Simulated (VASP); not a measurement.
# HfO2 (Fm-3m) in VASP: notebook

Runs on HfO2. Level: PBE. Tasks: dielectric tensor.

Program: VASP 6.6.1. These are calculated values, not measurements. Logs are shortened: lines on timing, memory, paths and dates and some standing lists are left out, and cuts for length are marked.

**1. The crystal as given**

It takes space group Fm-3m (No. 225, cubic). Conventional cell: a = 5.115 Å, b = 5.115 Å, c = 5.115 Å, α = 90.00°, β = 90.00°, γ = 90.00°. Hf (site symmetry m-3m) has 8 O at 2.21 Å as nearest neighbours. Around O (site symmetry -43m) lie 4 Hf at 2.21 Å.

Measurements of this composition are mostly on another form, of space group No. 14.

**2. Dielectric tensor, PBE**

File INCAR:

```
ALGO = Normal ; EDIFF = 1E-8
ENCUT = 500 ; GGA = PE
ISIF = 2 ; ISMEAR = 0
LASPH = T ; LCHARG = F
LEPSILON = T ; LREAL = F
LWAVE = F ; NELM = 100
PREC = Accurate ; SIGMA = 0.01
```

File KPOINTS:

```
k-points
0
Gamma
  5 5 5
```

File POSCAR:

```
HfO2
1.0
    0.0000000000      2.5575000000      2.5575000000
    2.5575000000      0.0000000000      2.5575000000
    2.5575000000      2.5575000000      0.0000000000
Hf O
1 2
Direct
    0.0000000000      0.0000000000      0.0000000000
    0.7500000000      0.7500000000      0.7500000000
    0.2500000000      0.2500000000      0.2500000000
```

Potentials or basis: VASP PAW PBE potentials, release 64 (Hf_pv, O).

Command:

```
cat potpaw_PBE.64/Hf_pv/POTCAR potpaw_PBE.64/O/POTCAR > POTCAR
mpirun -np 1 vasp_std > vasp.out
```

OUTCAR:

```text
EDIFF = 1E-8
   ENCUT = 500
   GGA = PE
   ISIF = 2
   ISMEAR = 0
   LASPH = T
   LEPSILON = T
   LREAL = F
   NELM = 100
   PREC = Accurate

 Found     10 irreducible k-points:

 Following reciprocal coordinates:
            Coordinates               Weight
  0.000000  0.000000  0.000000      1.000000
  0.200000  0.000000  0.000000      8.000000
  0.400000  0.000000  0.000000      8.000000
  0.200000  0.200000  0.000000      6.000000
  0.400000  0.200000  0.000000     24.000000
 -0.400000  0.200000  0.000000     24.000000
   k-points           NKPTS =     10   k-points in BZ     NKDIM =     10   number of bands    NBANDS=     15
   number of dos      NEDOS =    301   number of ions     NIONS =      3
   total plane-waves  NPLWV =  21952
   dimension x,y,z NGX =    28 NGY =   28 NGZ =   28
   dimension x,y,z NGXF=    56 NGYF=   56 NGZF=   56
   ions per type =               1   2
   NGX,Y,Z   is equivalent  to a cutoff of  12.87, 12.87, 12.87 a.u.
   NGXF,Y,Z  is equivalent  to a cutoff of  25.74, 25.74, 25.74 a.u.
 SYSTEM =  unknown system
   PREC   = accura    normal or accurate (medium, high low for compatibility)
   ISTART =      0    job   : 0-new  1-cont  2-samecut
   ICHARG =      2    charge: 1-file 2-atom 10-const
   ISPIN  =      1    spin polarized calculation?
   LNONCOLLINEAR =      F non collinear calculations
   LSORBIT =      F    spin-orbit coupling
   LASPH  =      T    aspherical Exc in radial PAW
   ENCUT  =  500.0 eV  36.75 Ry    6.06 a.u.   6.59  6.59  6.59*2*pi/ulx,y,z
   NELM   =    100;   NELMIN=  2; NELMDL= -5     # of ELM steps
   EDIFF  = 0.1E-07   stopping-criterion for ELM
   LREAL  =      F    real-space projection
   EDIFFG = 0.1E-06   stopping-criterion for IOM
   NSW    =      0    number of steps for IOM
   IBRION =     -1    ionic relax: 0-MD 1-quasi-New 2-CG
   NFREE  =      0    steps in history (QN), initial steepest desc. (CG)
   ISIF   =      2    stress and relaxation
   ISYM   =      2    0-nonsym 1-usesym 2-fastsym
   POTIM  = 0.5000    time-step for ionic-motion
   TEBEG  =    0.0;   TEEND  =   0.0 temperature during run
   PSTRESS=    0.0 pullay stress
   NELECT =      22.0000    total number of electrons
   NUPDOWN=      -1.0000    fix difference up-down
   EMIN   =  10.00;   EMAX   =-10.00  energy-range for DOS
   EFERMI =   0.00;   METHOD = LEGACY
   ISMEAR =     0;   SIGMA  =   0.01  broadening in eV -4-tet -1-fermi 0-gaus
   EFERMI_NEDOS =   21; number of points for ismear=-14 and -15
   IALGO  =     38    algorithm
   IMIX   =      4    mixing-type and parameters
     AMIX     =   0.40;   BMIX     =  1.00
     AMIX_MAG =   1.60;   BMIX_MAG =  1.00
  volume/ion in A,a.u.               =      11.15        75.26
  Fermi-wavevector in a.u.,A,eV,Ry     =   1.423607  2.690227 27.574337  2.026657
  Thomas-Fermi vector in A             =   2.544186
   LORBIT       =      0    0 simple, 1 ext, 2 COOP (PROOUT), +10 PAW based schemes
   GGA     = PE    functional components
   LHFCALC =     F    Hartree Fock is set to
   AEXX    =    0.0000 exact exchange contribution
   IVDW    =     0    specifies the selected vdW correction
   LEPSILON=     T    determine dielectric tensor
   LRPA    =     F    only Hartree local field effects (RPA)
 non-spin polarized calculation
 Gauss-broadening in eV      SIGMA  =   0.01
  energy-cutoff  :      500.00
  volume of cell :       33.46
 maximum number of plane-waves:       872
 NGX is ok and might be reduce to    28
   NGX = 13   NGY = 13   NGZ = 13

--------------------------------------- Ionic step        1  -------------------------------------------

 number of electron      21.9999993 magnetization

 E-fermi :   3.9409     XC(G=0): -11.6972

 val. band max:        3.8631951275   @ k =  -0.4000   0.4000   0.0000
 cond. band min:       7.8696709994   @ k =   0.0000   0.0000   0.0000
 fundamental gap:      4.0064758719
 Fermi energy:         3.9408945210

 k-point     1 :       0.0000    0.0000    0.0000
  band No.  band energies     occupation
      1     -25.7559      2.00000
      2     -25.7559      2.00000
      3     -25.7559      2.00000
      4     -14.5132      2.00000
      5     -11.6117      2.00000
      6      -1.1272      2.00000
      7      -1.1272      2.00000
      8      -1.1272      2.00000
      9       3.4605      2.00000
     10       3.4605      2.00000
     11       3.4605      2.00000
     12       7.8697      0.00000
     13       7.8697      0.00000
     14       9.6797      0.00000
     15      14.1457      0.00000

 k-point     2 :       0.2000    0.0000    0.0000
  band No.  band energies     occupation
      1     -25.8932      2.00000
      2     -25.7712      2.00000
      3     -25.7712      2.00000
      4     -14.0548      2.00000
      5     -11.9651      2.00000
      6      -0.7798      2.00000
      7      -0.7798      2.00000
      8      -0.2062      2.00000
      9       2.4737      2.00000
     10       2.8804      2.00000
     11       2.8804      2.00000
     12       8.4142      0.00000
     13       8.4142      0.00000
     14      10.8473      0.00000
     15      12.9843      0.00000

 k-point     3 :       0.4000    0.0000    0.0000
  band No.  band energies     occupation
      1     -26.1024      2.00000
      2     -25.7959      2.00000
      3     -25.7959      2.00000
      4     -13.3917      2.00000
      5     -12.3171      2.00000
      6      -0.2076      2.00000
      7      -0.2076      2.00000
      8       1.1676      2.00000
      9       1.2503      2.00000
     10       2.3090      2.00000
     11       2.3090      2.00000
     12       8.6141      0.00000
     13       8.6141      0.00000
     14      10.6996      0.00000
     15      13.1753      0.00000

 k-point     4 :       0.2000    0.2000    0.0000
  band No.  band energies     occupation
      1     -25.9035      2.00000
      2     -25.7938      2.00000
      3     -25.7938      2.00000
      4     -13.8798      2.00000
      5     -12.0880      2.00000
      6      -0.7162      2.00000
      7      -0.7162      2.00000
      8       0.3563      2.00000
      9       0.9238      2.00000
     10       3.4566      2.00000
     11       3.4566      2.00000
     12       8.3319      0.00000
     13       8.4547      0.00000
     14      11.4255      0.00000
     15      12.9550      0.00000

 k-point     5 :       0.4000    0.2000    0.0000
  band No.  band energies     occupation
      1     -26.0507      2.00000
      2     -25.8464      2.00000
      3     -25.8206      2.00000
      4     -13.2060      2.00000
      5     -12.4603      2.00000
      6      -0.5682      2.00000
      7      -0.1567      2.00000
      8       0.0667      2.00000
      9       1.9423      2.00000
     10       2.8295      2.00000
     11       2.8798      2.00000
     12       8.5797      0.00000
     13       8.7597      0.00000
     14      11.1418      0.00000
     15      12.3387      0.00000

 k-point     6 :      -0.4000    0.2000    0.0000
  band No.  band energies     occupation
      1     -26.0858      2.00000
      2     -25.9024      2.00000
      3     -25.8148      2.00000
      4     -13.0424      2.00000
      5     -12.4692      2.00000
      6      -0.7389      2.00000
      7       0.1865      2.00000
      8       0.3911      2.00000
      9       1.7712      2.00000
     10       2.4438      2.00000
     11       2.9685      2.00000
     12       8.4377      0.00000
     13       9.0270      0.00000
     14      10.8326      0.00000
     15      11.9659      0.00000

 [... further k-points ...]

  FORCE on cell =-STRESS in cart. coord.  units (eV):
  Direction    XX          YY          ZZ          XY          YZ          ZX
  --------------------------------------------------------------------------------------
  -------------------------------------------------------------------------------------
  Total       -1.2696540     -1.2696540     -1.2696540     -0.0000000      0.0000000      0.0000000
  in kB      -60.8021646    -60.8021646    -60.8021646     -0.0000000      0.0000000      0.0000000
  external PRESSURE =     -60.8021646 kB  Pullay stress =       0.0000000 kB

 VOLUME and BASIS-vectors are now :
 -----------------------------------------------------------------------------
  energy-cutoff  :      500.00
  volume of cell :       33.46
      direct lattice vectors                 reciprocal lattice vectors
     0.000000000  2.557500000  2.557500000    -0.195503421  0.195503421  0.195503421
     2.557500000  0.000000000  2.557500000     0.195503421 -0.195503421  0.195503421
     2.557500000  2.557500000  0.000000000     0.195503421  0.195503421 -0.195503421

 POSITION                                       TOTAL-FORCE (eV/Angst)
 -----------------------------------------------------------------------------------
      0.00000      0.00000      0.00000         0.000000      0.000000      0.000000
      3.83625      3.83625      3.83625         0.000000     -0.000000     -0.000000
      1.27875      1.27875      1.27875        -0.000000      0.000000      0.000000
 -----------------------------------------------------------------------------------
    total drift:                                0.000000      0.000000      0.000000

  FREE ENERGIE OF THE ION-ELECTRON SYSTEM (eV)
  ---------------------------------------------------
  free  energy   TOTEN  =       -30.2335663161 eV

  energy  without entropy=      -30.2335663161  energy(sigma->0) =      -30.23356632

 HEAD OF MICROSCOPIC STATIC DIELECTRIC TENSOR (INDEPENDENT PARTICLE, excluding Hartree and local field effects)
 ------------------------------------------------------
           5.401320    -0.000000    -0.000000
           0.000000     5.401320    -0.000000
           0.000000     0.000000     5.401320
 ------------------------------------------------------

 Free energy of the ion-electron system (eV)
  ---------------------------------------------------
  ---------------------------------------------------
  free energy    TOTEN  =        -0.42376414 eV

  energy without entropy =       -0.42376414

------------------------ aborting loop because EDIFF is reached ----------------------------------------

--------------------------------------- Ionic step        2  -------------------------------------------

------------------------ aborting loop because EDIFF is reached ----------------------------------------

--------------------------------------- Ionic step        3  -------------------------------------------

 Free energy of the ion-electron system (eV)
  ---------------------------------------------------
  ---------------------------------------------------
  free energy    TOTEN  =        -0.42376410 eV

  energy without entropy =       -0.42376410

------------------------ aborting loop because EDIFF is reached ----------------------------------------

 PIEZOELECTRIC TENSOR FIELD DIRECTION 3  (e Angst)
 -----------------------------------------------------------------------------
     0.00020  0.00000  0.00000           ( -0.00001  0.00000 -0.00000)
     0.00000  0.00020 -0.00000           (  0.00000 -0.00001  0.00000)
    -0.00000  0.00000 -0.00072           ( -0.00000  0.00000 -0.00000)

 PIEZOELECTRIC TENSOR FIELD DIRECTION 3  (C/m^2)
 -----------------------------------------------------------------------------
     0.00009  0.00000  0.00000
     0.00000  0.00009 -0.00000
    -0.00000  0.00000 -0.00035

 MACROSCOPIC STATIC DIELECTRIC TENSOR (including local field effects in DFT)
 ------------------------------------------------------
           5.278890    -0.000000    -0.000000
          -0.000000     5.278890    -0.000000
          -0.000000    -0.000000     5.278890
 ------------------------------------------------------

 PIEZOELECTRIC TENSOR (including local field effects)  for field in x, y, z        (e  Angst)
          XX          YY          ZZ          XY          YZ          ZX
  --------------------------------------------------------------------------------
  x     0.00000     0.00000     0.00000     0.00000     0.00000     0.00000
  y     0.00000     0.00000     0.00000     0.00000     0.00000     0.00000
  z     0.00000     0.00000     0.00000     0.00000     0.00000     0.00000

 PIEZOELECTRIC TENSOR (including local field effects)  for field in x, y, z        (C/m^2)
          XX          YY          ZZ          XY          YZ          ZX
  --------------------------------------------------------------------------------
  x     0.00000     0.00000     0.00000     0.00000     0.00000     0.00000
  y     0.00000     0.00000     0.00000     0.00000     0.00000     0.00000
  z     0.00000     0.00000     0.00000     0.00000     0.00000     0.00000

 BORN EFFECTIVE CHARGES (including local field effects) (in |e|, cummulative output)
 ---------------------------------------------------------------------------------
 ion    1
    1     5.51113     0.00000     0.00000
    2     0.00000     5.51113     0.00000
    3     0.00000     0.00000     5.51113
 ion    2
    1    -2.75557     0.00000     0.00000
    2     0.00000    -2.75557     0.00000
    3     0.00000     0.00000    -2.75557
 ion    3
    1    -2.75557     0.00000     0.00000
    2     0.00000    -2.75557     0.00000
    3     0.00000     0.00000    -2.75557
```

Wall time 44 s (1 thread of Intel Xeon 6975P-C (Granite Rapids), shared host); peak memory 0.17 GiB.

The run converged, but some of its settings lie outside the range that counts as converged, so its numbers aren't taken as properties of the crystal.

What came out:

```yaml
Band_gap_on_the_k_mesh: 4.01 eV, indirect (least direct gap 4.33 eV)
Electronic_dielectric_tensor_diagonal: 5.28
Born_charges_mean_of_the_diagonal: Hf +5.51; O -2.76 e
```

Caveat: the k mesh is coarse (spacing up to 0.43 Å⁻¹), so the values aren't converged; spin-orbit coupling is left out, which moves the levels of the heavy elements; an odd mesh through Γ misses points on the zone boundary, where band edges often lie.

[end of part 1 of 2]
